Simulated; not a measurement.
# How the vibrations of ZrS2 change with volume

The calculation used an electronic-structure code, DFT PBE+D3(BJ), scalar-relativistic, plane waves, PAW. Settings: 420 eV plane-wave cutoff, Γ-centred 12×12×6 mesh, fixed occupations. No spin polarisation. Phonons by linear response, acoustic sum rule imposed.

Relaxed structure:
```yaml
crystal:
  lattice:
    - [3.63461, 0.00000, 0.00000]
    - [-1.81730, 3.14766, 0.00000]
    - [0.00000, 0.00000, 5.72021]
  atoms:
    - { symbol: Zr, position: [0.00000, 0.00000, 0.00000] }
    - { symbol: S, position: [0.33333, 0.66667, 0.25533] }
    - { symbol: S, position: [0.66667, 0.33333, 0.74467] }
```

Cells at 0.98 and 1.02 times the equilibrium volume were relaxed in shape and atoms as far as symmetry leaves them free; γ = −d ln ν / d ln V, modes matched by rank.

Question: Give the optical frequencies at Γ without the LO field (cm⁻¹) at the three volumes and the mode Grüneisen parameters.

Answer:
| 0.98 V | V | 1.02 V | γ | degeneracy |
| --- | --- | --- | --- | --- |
| 161 | 158 | 155 | 0.96 | 2 |
| 252 | 250 | 248 | 0.36 | 2 |
| 326 | 321 | 317 | 0.66 | 1 |
| 326 | 323 | 321 | 0.37 | 1 |

Question: What pressures hold the two strained cells, and what bulk modulus follows?

Answer: 0.74 GPa at 0.98 V and -0.59 GPa at 1.02 V, so B = −dP/d ln V ≈ 33 GPa.

Question: How does the gap respond?

Answer: It is 0.55, 0.66 and 0.76 eV at 0.98, 1 and 1.02 V: dE_g/d ln V = 5.1 eV.

Question: And the dielectric constants (a third of the trace)?

Answer: ε∞: 10.47, 10.09, 9.75; ε0: 36.0, 36.2, 36.3, in order of rising volume.

Time and hardware: 6 of the runs behind this took 21 s to 3.5 min of wall time each (median 2.1 min), on one thread of Intel Xeon Platinum 8488C (Sapphire Rapids) or Intel Xeon at 2.5 GHz (Skylake/Cascade Lake). The hosts were shared, so the times are rough. The program was a development build.
